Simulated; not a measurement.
# Ta$_{2}$Si under strain

Computed with DFT PBE, scalar-relativistic, plane waves, PAW. Settings: 420 eV cutoff, 6×6×8 k-mesh, Gaussian smearing of 0.10 eV, no spin polarisation.

Reference structure (relaxed):

```xyz
12
Lattice="6.1927 0.0000 0.0000 0.0000 6.1927 0.0000 0.0000 0.0000 5.0825" Properties=species:S:1:pos:R:3 pbc="T T T"
Ta    2.0850    1.0114    2.5413
Ta    5.1813    2.0850    2.5413
Ta    1.0114    2.0850    0.0000
Ta    4.1077    1.0114    0.0000
Ta    5.1813    4.1077    0.0000
Ta    2.0850    5.1813    0.0000
Ta    4.1077    5.1813    2.5413
Ta    1.0114    4.1077    2.5413
Si    0.0000    0.0000    1.2706
Si    0.0000    0.0000    3.8119
Si    3.0963    3.0963    3.8119
Si    3.0963    3.0963    1.2706
```

Deformation: shear that moves c along a by the strain times its height over the a-b plane, the cell held and the atoms relaxed, all within the symmetry that the strain leaves. Energies are extrapolated to zero smearing.

Spin–orbit coupling is left out, which can shift energies with elements as heavy as these.

Q: Give the structure at +2.0 %.

A:
```xyz
12
Lattice="6.1927 0.0000 0.0000 0.0000 6.1927 0.0000 0.1017 0.0000 5.0825" Properties=species:S:1:pos:R:3 pbc="T T T"
Ta    2.1363    1.0114    2.5308
Ta    5.2327    2.0849    2.5308
Ta    1.0108    2.0849    0.0104
Ta    4.1072    1.0114    0.0104
Ta    5.1818    4.1078   -0.0104
Ta    2.0855    5.1812   -0.0104
Ta    4.1580    5.1812    2.5517
Ta    1.0617    4.1078    2.5517
Si    0.0254   -0.0099    1.2706
Si    0.0762    0.0099    3.8119
Si    3.1726    3.0864    3.8119
Si    3.1217    3.1062    1.2706
```
Space group C2/c (15), 2.6 meV/atom over the relaxed crystal.

Wall time of the runs with 12 atoms in the input, where recorded: PBE single point, 48 s on one thread of Intel Xeon at 2.7 GHz; PBE relaxation (2 runs), 6.6 to 6.9 min each on one thread of AMD EPYC 7R43 (Zen 3). Launch command: `dft run input.yaml --threads 1 --pin off --max-ram 2560MiB --backend cpu --events-out ev --progress --plain --runs-dir out`. The times give a sense of scale, and aren't a controlled comparison. The hosts were shared, and the program was a development build.
